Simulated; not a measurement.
Energy landscape near a InAs structure

The calculation used DFT PBE, scalar-relativistic, plane waves, PAW.

Plane waves to 420 eV, a k mesh through Γ of 12×12×6 on the computed 4-atom cell and Gaussian smearing (0.10 eV); no spin polarisation.

Reference cell:

```xyz
4
Lattice="4.3114 0.0000 0.0000 -2.1557 3.7338 0.0000 0.0000 0.0000 7.0888" Properties=species:S:1:pos:R:3 pbc="T T T"
In    2.1557    1.2446    3.5486
In    0.0000    2.4892    0.0042
As    2.1557    1.2446    6.2021
As    0.0000    2.4892    2.6577
```

Each variant moves atoms of this cell by the vectors given, if any (Å), and then applies a symmetric strain (tensor components, Cartesian axes). The reference cell isn't relaxed at this level. Energies are per atom at zero smearing, counted from the lowest variant. Pressure is positive in compression.

1. no strain; moves: As4 (0.000, 0.090, 0.000)
2. strain (xx yy zz yz xz xy, %) 4.80 4.80 3.30 0.00 0.00 0.00; moves: In1 (0.000, 0.000, -0.030); In2 (0.000, 0.000, -0.030); As3 (0.000, 0.000, 0.030); As4 (0.000, 0.000, 0.030)
3. strain (xx yy zz yz xz xy, %) 1.39 1.39 4.39 0.00 0.00 0.00; moves: In1 (0.000, 0.000, 0.250); In2 (0.000, 0.000, 0.250); As3 (0.000, 0.000, -0.250); As4 (0.000, 0.000, -0.250)
4. strain (xx yy zz yz xz xy, %) 6.05 6.05 0.05 0.00 0.00 0.00; moves: In1 (0.000, 0.000, 0.150); In2 (0.000, 0.000, 0.150); As3 (0.000, 0.000, -0.150); As4 (0.000, 0.000, -0.150)
5. strain (xx yy zz yz xz xy, %) -1.23 -1.23 7.76 0.00 0.00 0.00; moves: In1 (0.000, 0.000, -0.150); In2 (0.000, 0.000, -0.150); As3 (0.000, 0.000, 0.150); As4 (0.000, 0.000, 0.150)
6. strain (xx yy zz yz xz xy, %) 3.80 3.80 6.80 0.00 0.00 0.00; moves: In1 (0.000, 0.000, -0.030); In2 (0.000, 0.000, -0.030); As3 (0.000, 0.000, 0.030); As4 (0.000, 0.000, 0.030)

```csv
result,ΔE (meV/atom),P (GPa),largest force (eV/Å),gap on mesh (eV)
A,0.0,2.02,0.76,0
B,21.8,-3.46,0.22,0
C,173.1,3.16,1.21,0.50
D,301.7,0.59,3.70,0
E,39.3,-3.66,0.32,0
F,573.8,4.24,5.96,0
```

**Question.** Which variant gave which result?

**Answer.** A is 1, B is 2, C is 5, D is 4, E is 6, F is 3.

This wurtzite form isn't the usual stable structure of the compound.

Cost: 6 timed runs behind this (PBE single point; inputs of 4 atoms) needed 22 to 57 s of wall time each (median 26 s), on one thread (processor not recorded). The program was a development build.
